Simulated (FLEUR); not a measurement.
# CuO (P-1) in FLEUR: further runs

The runs below take CuO through single point, with PBE.

Program: FLEUR MaX-R8.1 (later development tree). These are calculated values, not measurements. Logs are shortened: lines on timing, memory, paths and dates and some standing lists are left out, and cuts for length are marked.

### Step 1. Starting point

The typed cell holds 4 atoms: a = 2.880 Å, b = 2.880 Å, c = 5.176 Å, α = 89.81°, β = 89.81°, γ = 89.22°.

The cell comes from a database or a generator and needn't be the stable form of this composition.

### Step 2. Single point, PBE

Contents of inp.xml:

```xml
<?xml version="1.0" encoding="UTF-8" standalone="no"?>
<fleurInput fleurInputVersion="0.39">
   <comment>
      CuO                                                                                                 
   </comment>
   <calculationSetup>
      <cutoffs Kmax="3.5" Gmax="17.5" GmaxXC="17.5" numbands="0"/>
      <scfLoop itmax="60" minDistance="0.00001" maxIterBroyd="15" imix="Anderson" alpha="0.05" precondParam="0.0" spinf="2.0" sdNocoIR="T"/>
      <coreElectrons ctail="T" frcor="F" kcrel="0" coretail_lmax="0"/>
      <xcFunctional name="pbe" relativisticCorrections="F"/>
      <magnetism jspins="1"/>
      <soc l_soc="F" theta="0.0" phi="0.0" spav="F"/>
      <expertModes spex="0" secvar="F"/>
      <geometryOptimization l_f="F" forcealpha="1.0" forcemix="BFGS" epsdisp="0.00001" epsforce="0.00001"/>
      <ldaU l_linMix="F" mixParam="0.05" spinf="1.0"/>
   </calculationSetup>
   <cell>
      <bzIntegration valenceElectrons="50.0" mode="hist" fermiSmearingEnergy="0.00183747">
         <kPointListSelection listName="default-1"/>
         <!-- k-points included here -->
         <xi:include xmlns:xi="http://www.w3.org/2001/XInclude" href="kpts.xml"> </xi:include>
      </bzIntegration>
      <!-- symmetry operations included here -->
      <xi:include xmlns:xi="http://www.w3.org/2001/XInclude" href="sym.xml"> </xi:include>
      <bulkLattice scale="1.0">
         <bravaisMatrix>
            <row-1>    5.4414681972927115     0.0000000000000000     0.0000000000000000</row-1>
            <row-2>    0.0738368115527736     5.4410496526248124     0.0000000000000000</row-2>
            <row-3>    0.0330614885510789     0.0325881395578954     9.7818634148972290</row-3>
         </bravaisMatrix>
      </bulkLattice>
   </cell>
   <atomSpecies>
      <species name="Copper (Cu)" element="Cu" atomicNumber="29">
         <mtSphere radius="1.9" gridPoints="635" logIncrement="0.019"/>
         <atomicCutoffs lmax="7" lnonsphr="5"/>
         <electronConfig flipSpins="F">
            <coreConfig>(1s1/2) (2s1/2) (2p1/2) (2p3/2)</coreConfig>
            <valenceConfig>(3s1/2) (3p1/2) (3p3/2) (4s1/2) (3d3/2) (3d5/2)</valenceConfig>
            <stateOccupation state="(4s1/2)" spinUp="0.500000" spinDown="0.500000"/>
         </electronConfig>
         <energyParameters s="4" p="4" d="3" f="4"/>
         <lo type="SCLO" l="0" n="3" eDeriv="0"/>
         <lo type="SCLO" l="1" n="3" eDeriv="0"/>
         <lo type="SCLO" l="1" n="3" eDeriv="1"/>
         <lo type="SCLO" l="2" n="3" eDeriv="2"/>
         <lo type="SCLO" l="3" n="4" eDeriv="2"/>
      </species>
      <species name="Oxygen (O)" element="O" atomicNumber="8">
         <mtSphere radius="1.45" gridPoints="487" logIncrement="0.022"/>
         <atomicCutoffs lmax="5" lnonsphr="3"/>
         <electronConfig flipSpins="F">
            <coreConfig>(1s1/2)</coreConfig>
            <valenceConfig>(2s1/2) (2p1/2) (2p3/2)</valenceConfig>
            <stateOccupation state="(2p1/2)" spinUp="0.666667" spinDown="0.666667"/>
            <stateOccupation state="(2p3/2)" spinUp="1.333333" spinDown="1.333333"/>
         </electronConfig>
         <energyParameters s="2" p="2" d="3" f="4"/>
         <lo type="SCLO" l="0" n="2" eDeriv="2"/>
         <lo type="SCLO" l="1" n="2" eDeriv="2"/>
         <lo type="SCLO" l="2" n="3" eDeriv="2"/>
      </species>
   </atomSpecies>
   <atomGroups>
      <atomGroup species="Copper (Cu)">
         <relPos label="                   1">.0000000000 1.000/2.000 .0000000000</relPos>
         <force calculate="T" relaxXYZ="TTT"/>
      </atomGroup>
      <atomGroup species="Copper (Cu)">
         <relPos label="                   2">1.000/2.000 .0000000000 1.000/2.000</relPos>
         <force calculate="T" relaxXYZ="TTT"/>
      </atomGroup>
      <atomGroup species="Oxygen (O)">
         <relPos label="                   3">-.0015760300 .0016717800 -.2501129000</relPos>
         <relPos label="                   4">.0015760300 -.0016717800 .2501129000</relPos>
         <force calculate="T" relaxXYZ="TTT"/>
      </atomGroup>
   </atomGroups>
   <output dos="F" band="F" slice="F">
      <checks vchk="F" cdinf="F"/>
      <bandDOS minEnergy="-.5*Htr" maxEnergy="0.5*Htr" sigma="0.015" storeEVData="T"/>
      <vacuumDOS vacdos="F" integ="F" star="F" nstars="0" locx1="0.0" locy1="0.0" locx2="0.0" locy2="0.0" nstm="0" tworkf="0.0"/>
      <unfoldingBand unfoldBand="F" supercellX="1" supercellY="1" supercellZ="1"/>
      <plotting iplot="0" polar="F">
         <plot TwoD="T" vec1="  1.0  0.0  0.0" vec2="  0.0  1.0  0.0" vec3="  0.0  0.0  1.0" zero="  0.0  0.0  0.0" file="plot"/>
      </plotting>
      <chargeDensitySlicing numkpt="0" minEigenval="0.0" maxEigenval="0.0" nnne="0" pallst="F"/>
      <specialOutput eonly="F"/>
      <moessbauerParams electricFieldGradient="T" isomerShift="T" coreHyperfine="T" valenceHyperfine="T"/>
      <magneticCircularDichroism mcd="F" energyLo="-10.0" energyUp="0.0"/>
   </output>
  <!-- We include the file relax.xml here to enable relaxations (see documentation) -->
  <xi:include xmlns:xi="http://www.w3.org/2001/XInclude" href="relax.xml"> <xi:fallback/> </xi:include>
</fleurInput>
```

Contents of crystal.txt:

```
CuO
&input cartesian=F /
2.8795009639  0.0000000000  0.0000000000
0.0390727580  2.8792794796  0.0000000000
0.0174953863  0.0172449008  5.1763391994
1.8897261246
1.0 1.0 1.0

4
29 0.0000000000  0.5000000000  0.0000000000
29 0.5000000000  0.0000000000  0.5000000000
8 0.9984239700  0.0016717800  0.7498871000
8 0.0015760300  0.9983282200  0.2501129000

&kpt div1=9 div2=9 div3=5 gamma=T /
```

Potentials or basis: all-electron, FLAPW.

Run with:

```sh
inpgen -f crystal.txt -profile veryFastHighL
# inp.xml edited to the form shown
fleur_MPI
```

What it wrote:

```text
Welcome to FLEUR        (www.flapw.de)
      MaX-Release 8.1          (www.max-centre.eu)

 ========== k-point set info ==========
 Selected k-point list: default-1
 k-point list type: mesh
 9 x 9 x 5
 Number of k points: 203

 ------------Calculation Setup---------------------------
 Number of MPI-tasks      :            1
 Number of PE/node        :            1
 Number of OMP-threads    :            1
 Most efficient MPI parallelization for:
           1           7          29         203
 Additional eigenvalue parallelization possible
 Number of basis functions:          364
 Approximate size of matrices (H+S) per k-point:         0.002 GB
 --------------------------------------------------------
 Iteration:     1   Distance:      45.55097303 me/bohr^3
 Iteration:     2   Distance:      34.77471819 me/bohr^3
 Iteration:     3   Distance:      16.94570838 me/bohr^3
 Iteration:     4   Distance:      12.97520201 me/bohr^3
 Iteration:     5   Distance:       6.95048300 me/bohr^3
 Iteration:     6   Distance:       5.72958425 me/bohr^3
 Iteration:     7   Distance:       1.28735159 me/bohr^3
 Iteration:     8   Distance:       1.40017103 me/bohr^3
 Iteration:     9   Distance:       0.97262502 me/bohr^3
 Iteration:    10   Distance:       0.13936152 me/bohr^3
 Iteration:    11   Distance:       0.13530162 me/bohr^3
 Iteration:    12   Distance:       0.00698939 me/bohr^3
 Iteration:    13   Distance:       0.01112802 me/bohr^3
 Iteration:    14   Distance:       0.00149059 me/bohr^3
 Iteration:    15   Distance:       0.00198814 me/bohr^3
 Iteration:    16   Distance:       0.00141768 me/bohr^3
 Iteration:    17   Distance:       0.00058451 me/bohr^3
 Iteration:    18   Distance:       0.00051554 me/bohr^3
 Iteration:    19   Distance:       0.00013068 me/bohr^3
 Iteration:    20   Distance:       0.00004491 me/bohr^3
 Iteration:    21   Distance:       0.00001522 me/bohr^3
 Iteration:    22   Distance:       0.00000740 me/bohr^3

 ********************************************************************
 Run finished successfully
 Stop message:
   all done
 ********************************************************************
```

Run time: 2.3 min. Hardware: 1 thread of Arm Neoverse V2, shared host; peak memory 0.12 GiB.

What came out:

```yaml
Free_energy: -94159.5260 eV
Band_gap_on_the_k_mesh: none (metal or under the smearing width)
Valence_electrons_inside_the_program's_atomic_spheres: Cu 17.00; O 4.57 (radii Cu 1.9, O 1.45 bohr)
```

Levels at points of the mesh, in eV from the Fermi level:
| k point | band 22 | band 23 | band 24 | band 25 | band 26 | band 27 | band 28 | band 29 |
| --- | --- | --- | --- | --- | --- | --- | --- | --- |
| (0.00, 0.00, 0.00) | -2.38 | -2.29 | -1.97 | 0.65 | 0.71 | 1.39 | 6.06 | 7.29 |

Core levels (eV from the Fermi level):
| atom | levels |
| --- | --- |
| 1 Cu | 1s1/2 -8846.7, 2s1/2 -1060.1, 2p1/2 -928.3, 2p3/2 -907.8 |
| 2 Cu | 1s1/2 -8846.7, 2s1/2 -1060.1, 2p1/2 -928.3, 2p3/2 -907.8 |
| 3 O | 1s1/2 -507.1 |
| 4 O | 1s1/2 -507.1 |

Caveat: the plane-wave cutoff is short for the small spheres of the light atoms, so energies, forces and moduli aren't converged; the run has no spin polarisation; semilocal functionals often make such compounds metallic where correlation or magnetic order opens a gap, which also shifts bond lengths. With open d or f shells a metallic result of PBE can be an artefact of self-interaction; +U or a hybrid may open a gap.

### Step 3. Single point, PBE

inp.xml: that of step 2 with these lines changed.

```diff
@@ -6,3 +6,3 @@
    <calculationSetup>
-      <cutoffs Kmax="3.5" Gmax="17.5" GmaxXC="17.5" numbands="0"/>
+      <cutoffs Kmax="4.0" Gmax="20.0" GmaxXC="20.0" numbands="0"/>
       <scfLoop itmax="60" minDistance="0.00001" maxIterBroyd="15" imix="Anderson" alpha="0.05" precondParam="0.0" spinf="2.0" sdNocoIR="T"/>
@@ -35,3 +35,3 @@
          <mtSphere radius="1.9" gridPoints="635" logIncrement="0.019"/>
-         <atomicCutoffs lmax="7" lnonsphr="5"/>
+         <atomicCutoffs lmax="5" lnonsphr="3"/>
          <electronConfig flipSpins="F">
@@ -50,3 +50,3 @@
          <mtSphere radius="1.45" gridPoints="487" logIncrement="0.022"/>
-         <atomicCutoffs lmax="5" lnonsphr="3"/>
+         <atomicCutoffs lmax="4" lnonsphr="3"/>
          <electronConfig flipSpins="F">
```

crystal.txt is that of step 2.

Potentials or basis: all-electron, FLAPW.

Run with:

```sh
inpgen -f crystal.txt -profile fast
# inp.xml edited to the form shown
fleur_MPI
```

What it wrote:

```text
Welcome to FLEUR        (www.flapw.de)
      MaX-Release 8.1          (www.max-centre.eu)

 ========== k-point set info ==========
 Selected k-point list: default-1
 k-point list type: mesh
 9 x 9 x 5
 Number of k points: 203

 ------------Calculation Setup---------------------------
 Number of MPI-tasks      :            1
 Number of PE/node        :            1
 Number of OMP-threads    :            1
 Most efficient MPI parallelization for:
           1           7          29         203
 Additional eigenvalue parallelization possible
 Number of basis functions:          464
 Approximate size of matrices (H+S) per k-point:         0.003 GB
 --------------------------------------------------------
 Iteration:     1   Distance:      47.20255715 me/bohr^3
 Iteration:     2   Distance:      35.99710485 me/bohr^3
 Iteration:     3   Distance:      15.86428988 me/bohr^3
 Iteration:     4   Distance:      12.46058858 me/bohr^3
 Iteration:     5   Distance:       7.06673758 me/bohr^3
 Iteration:     6   Distance:       5.62084807 me/bohr^3
 Iteration:     7   Distance:       1.26447499 me/bohr^3
 Iteration:     8   Distance:       0.98619030 me/bohr^3
 Iteration:     9   Distance:       1.24808286 me/bohr^3
 Iteration:    10   Distance:       0.16477891 me/bohr^3
 Iteration:    11   Distance:       0.09870240 me/bohr^3
 Iteration:    12   Distance:       0.00823290 me/bohr^3
 Iteration:    13   Distance:       0.00982187 me/bohr^3
 Iteration:    14   Distance:       0.00339702 me/bohr^3
 Iteration:    15   Distance:       0.00105794 me/bohr^3
 Iteration:    16   Distance:       0.00068597 me/bohr^3
 Iteration:    17   Distance:       0.00061256 me/bohr^3
 Iteration:    18   Distance:       0.00023388 me/bohr^3
 Iteration:    19   Distance:       0.00015646 me/bohr^3
 Iteration:    20   Distance:       0.00004897 me/bohr^3
 Iteration:    21   Distance:       0.00004062 me/bohr^3
 Iteration:    22   Distance:       0.00001615 me/bohr^3
 Iteration:    23   Distance:       0.00000311 me/bohr^3

 ********************************************************************
 Run finished successfully
 Stop message:
   all done
 ********************************************************************
```

out.xml (last iteration):

```text
<iteration numberForCurrentRun="   23" overallNumber="   23">
         <energyParameters units="Htr">
            <atomicEP atomType="1" spin="1" branch="4s" branchLowest="-3.87" branchHighest="2.75" value="0.0092139866"/>
            <atomicEP atomType="1" spin="1" branch="4p" branchLowest="-2.29" branchHighest="3.51" value="0.1470101334"/>
            <atomicEP atomType="1" spin="1" branch="3d" branchLowest="-9.99" branchHighest="0.33" value="0.1284981007"/>
            <atomicEP atomType="1" spin="1" branch="4f" branchLowest="-9.99" branchHighest="4.82" value="0.4658289326"/>
[... 140 lines left out ...]
            </atomTypeDependentContributions>
            <tkbTimesEntropy value="0.0007028691"/>
            <freeEnergy value="-3460.4591318055"/>
            <extrapolationTo0K value="-3460.4587803710"/>
         </totalEnergy>
         <densityConvergence units="me/bohr^3">
            <chargeDensity spin="1" distance="0.0000031073"/>
         </densityConvergence>
      </iteration>
```

Wall time 3.1 min (1 thread of Arm Neoverse V2, shared host); peak memory 0.12 GiB.

Results:

```yaml
Free_energy: -94163.8900 eV
Band_gap_on_the_k_mesh: none (metal or under the smearing width)
Valence_electrons_inside_the_program's_atomic_spheres: Cu 17.05; O 4.62 (radii Cu 1.9, O 1.45 bohr)
```

Levels at points of the mesh, in eV from the Fermi level:
```
           k point  band 21  band 22  band 23  band 24  band 25  band 26  band 27  band 28  band 29  band 30
(0.00, 0.00, 0.00)    -2.45    -2.42    -2.33    -2.05     0.68     0.71     1.42     6.11     7.31    13.59
```

Core levels (eV from the Fermi level):
| atom | levels |
| --- | --- |
| 1 Cu | 1s1/2 -8846.9, 2s1/2 -1060.3, 2p1/2 -928.6, 2p3/2 -908.1 |
| 2 Cu | 1s1/2 -8846.9, 2s1/2 -1060.3, 2p1/2 -928.6, 2p3/2 -908.1 |
| 3 O | 1s1/2 -506.8 |
| 4 O | 1s1/2 -506.8 |

Caveat: the plane-wave cutoff is short for the small spheres of the light atoms, so energies, forces and moduli aren't converged; the run has no spin polarisation; semilocal functionals often make such compounds metallic where correlation or magnetic order opens a gap, which also shifts bond lengths.

### Step 4. Single point, PBE

inp.xml: that of step 3 with these lines changed.

```diff
@@ -6,3 +6,3 @@
    <calculationSetup>
-      <cutoffs Kmax="4.0" Gmax="20.0" GmaxXC="20.0" numbands="0"/>
+      <cutoffs Kmax="4.5" Gmax="22.5" GmaxXC="22.5" numbands="0"/>
       <scfLoop itmax="60" minDistance="0.00001" maxIterBroyd="15" imix="Anderson" alpha="0.05" precondParam="0.0" spinf="2.0" sdNocoIR="T"/>
@@ -35,3 +35,3 @@
          <mtSphere radius="1.9" gridPoints="635" logIncrement="0.019"/>
-         <atomicCutoffs lmax="5" lnonsphr="3"/>
+         <atomicCutoffs lmax="7" lnonsphr="5"/>
          <electronConfig flipSpins="F">
@@ -50,3 +50,3 @@
          <mtSphere radius="1.45" gridPoints="487" logIncrement="0.022"/>
-         <atomicCutoffs lmax="4" lnonsphr="3"/>
+         <atomicCutoffs lmax="6" lnonsphr="4"/>
          <electronConfig flipSpins="F">
```

crystal.txt is that of step 3.

Potentials or basis: all-electron, FLAPW.

Run with:

```sh
inpgen -f crystal.txt -profile moderate
# inp.xml edited to the form shown
fleur_MPI
```

What it wrote:

```text
Welcome to FLEUR        (www.flapw.de)
      MaX-Release 8.1          (www.max-centre.eu)

 ========== k-point set info ==========
 Selected k-point list: default-1
 k-point list type: mesh
 9 x 9 x 5
 Number of k points: 203

 ------------Calculation Setup---------------------------
 Number of MPI-tasks      :            1
 Number of PE/node        :            1
 Number of OMP-threads    :            1
 Most efficient MPI parallelization for:
           1           7          29         203
 Additional eigenvalue parallelization possible
 Number of basis functions:          600
 Approximate size of matrices (H+S) per k-point:         0.005 GB
 --------------------------------------------------------
 Iteration:     1   Distance:      47.89993671 me/bohr^3
 Iteration:     2   Distance:      36.51808765 me/bohr^3
 Iteration:     3   Distance:      15.51573491 me/bohr^3
 Iteration:     4   Distance:      12.35857432 me/bohr^3
 Iteration:     5   Distance:       7.21453362 me/bohr^3
 Iteration:     6   Distance:       5.62845689 me/bohr^3
 Iteration:     7   Distance:       1.30915181 me/bohr^3
 Iteration:     8   Distance:       0.94162389 me/bohr^3
 Iteration:     9   Distance:       1.37396382 me/bohr^3
 Iteration:    10   Distance:       0.17792626 me/bohr^3
 Iteration:    11   Distance:       0.09199581 me/bohr^3
 Iteration:    12   Distance:       0.00947722 me/bohr^3
 Iteration:    13   Distance:       0.00714541 me/bohr^3
 Iteration:    14   Distance:       0.00370122 me/bohr^3
 Iteration:    15   Distance:       0.00346858 me/bohr^3
 Iteration:    16   Distance:       0.00147034 me/bohr^3
 Iteration:    17   Distance:       0.00113662 me/bohr^3
 Iteration:    18   Distance:       0.00065138 me/bohr^3
 Iteration:    19   Distance:       0.00026154 me/bohr^3
 Iteration:    20   Distance:       0.00006434 me/bohr^3
 Iteration:    21   Distance:       0.00004272 me/bohr^3
 Iteration:    22   Distance:       0.00003899 me/bohr^3
 Iteration:    23   Distance:       0.00000664 me/bohr^3

 ********************************************************************
 Run finished successfully
 Stop message:
   all done
 ********************************************************************
```

It took 6.7 min on 1 thread of Arm Neoverse V2, shared host; peak memory 0.16 GiB.

What came out:

- Free energy: -94165.1457 eV
- Band gap on the k mesh: none (metal or under the smearing width)
- Valence electrons inside the program's atomic spheres: Cu 17.06; O 4.63 (radii Cu 1.9, O 1.45 bohr)

Levels at points of the mesh, in eV from the Fermi level:
| k point | band 22 | band 23 | band 24 | band 25 | band 26 | band 27 | band 28 | band 29 |
| --- | --- | --- | --- | --- | --- | --- | --- | --- |
| (0.00, 0.00, 0.00) | -2.42 | -2.34 | -2.05 | 0.67 | 0.71 | 1.46 | 6.14 | 7.32 |

Core levels (eV from the Fermi level):
| atom | levels |
| --- | --- |
| 1 Cu | 1s1/2 -8847.0, 2s1/2 -1060.4, 2p1/2 -928.7, 2p3/2 -908.2 |
| 2 Cu | 1s1/2 -8847.0, 2s1/2 -1060.4, 2p1/2 -928.7, 2p3/2 -908.2 |
| 3 O | 1s1/2 -506.8 |
| 4 O | 1s1/2 -506.8 |

Caveat: the run has no spin polarisation; semilocal functionals often make such compounds metallic where correlation or magnetic order opens a gap, which also shifts bond lengths. With open d or f shells a metallic result of PBE can be an artefact of self-interaction; +U or a hybrid may open a gap.

### Step 5. Overview

```csv
inpgen profile,gmax,lmax,lnonsphr,kmax,gap on the mesh (eV)
veryFastHighL,17.5 1/bohr,"Cu 7, O 5","Cu 5, O 3",3.5 1/bohr,none
fast,20 1/bohr,"Cu 5, O 4","Cu 3, O 3",4 1/bohr,none
moderate,22.5 1/bohr,"Cu 7, O 6","Cu 5, O 4",4.5 1/bohr,none
```

Alike in all rows: task single point; level PBE; potentials or basis all-electron, FLAPW; no spin polarisation; cell as given; k mesh 9 × 9 × 5; smearing fermi-dirac 0.05 eV.

Every run on the cell as given and a fine mesh finds a metal.

Caveats: the run has no spin polarisation; semilocal functionals often make such compounds metallic where correlation or magnetic order opens a gap, which also shifts bond lengths; the plane-wave cutoff is short for the small spheres of the light atoms, so energies, forces and moduli aren't converged (some runs).

Compare energies only between runs with the same functional and basis.
